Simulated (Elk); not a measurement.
**Momentum density of SrO (Fm-3m)**

```yaml
crystal:
  lattice:
    - [0.00000, 2.56630, 2.56630]
    - [2.56630, 0.00000, 2.56630]
    - [2.56630, 2.56630, 0.00000]
  atoms:
    - { symbol: Sr, position: [0.50000, 0.50000, 0.50000] }
    - { symbol: O, position: [0.00000, 0.00000, 0.00000] }
```

Unless marked otherwise, the numbers come from PBEsol, all-electron APW+lo in Elk 11.2.3 with local patches, scalar-relativistic. k mesh 10×10×10, Fermi-Dirac smearing of 0.027 eV, RKmax 7.5. Cell and positions are as listed in the database, not relaxed.

The momentum density of the 16 electrons in bands (cores left out) is summed up to 8 bohr⁻¹ and integrated over planes: J(p) = ∬ ρ(p) d²p⊥, in electrons a cell per bohr⁻¹, impulse approximation, no correlation correction.

(1) What are the directional profiles (Cartesian directions)?

(2) How many electrons have |p| along the first direction under 4 bohr⁻¹, and how large is the anisotropy?

Answers

(1) 

| p (bohr⁻¹) | J[100] | J[110] | J[111] |
| --- | --- | --- | --- |
| 0.00 | 7.049 | 6.978 | 6.942 |
| 0.25 | 6.933 | 6.846 | 6.834 |
| 0.50 | 6.161 | 6.173 | 6.242 |
| 0.75 | 4.668 | 4.968 | 4.973 |
| 1.00 | 3.502 | 3.451 | 3.396 |
| 1.25 | 2.402 | 2.116 | 2.115 |
| 1.50 | 1.207 | 1.267 | 1.292 |
| 1.75 | 0.720 | 0.805 | 0.799 |
| 2.00 | 0.496 | 0.527 | 0.523 |
| 2.25 | 0.369 | 0.361 | 0.366 |
| 2.50 | 0.299 | 0.274 | 0.273 |
| 2.75 | 0.222 | 0.224 | 0.218 |
| 3.00 | 0.183 | 0.181 | 0.181 |
| 3.25 | 0.165 | 0.151 | 0.153 |
| 3.50 | 0.128 | 0.131 | 0.131 |
| 3.75 | 0.103 | 0.113 | 0.111 |
| 4.00 | 0.088 | 0.093 | 0.094 |

(2) Twice the area under J[100] is 15.56 (the cutoff trims the planes, and the coarse grid in p adds an error of a per cent or so) of 16; the rest lies at higher momentum, in the tails that orthogonality to the cores and any tightly bound shells give, or beyond the cutoff. Against J[100], the largest difference is J[111] − J[100] near p = 0.75, 0.305, or 4.3 % of J(0).

Limits of these numbers: the listed cell is idealised, measured hot or off later refinements; this read-out of Elk was held against a second program or published values on a few crystals only.

The Elk run behind this (2 atoms in its input, one SCF iteration) took 1.8 min of wall time on one thread of Arm Neoverse N1. Command: `OMP_NUM_THREADS=1 elk`. The host was shared with other jobs.
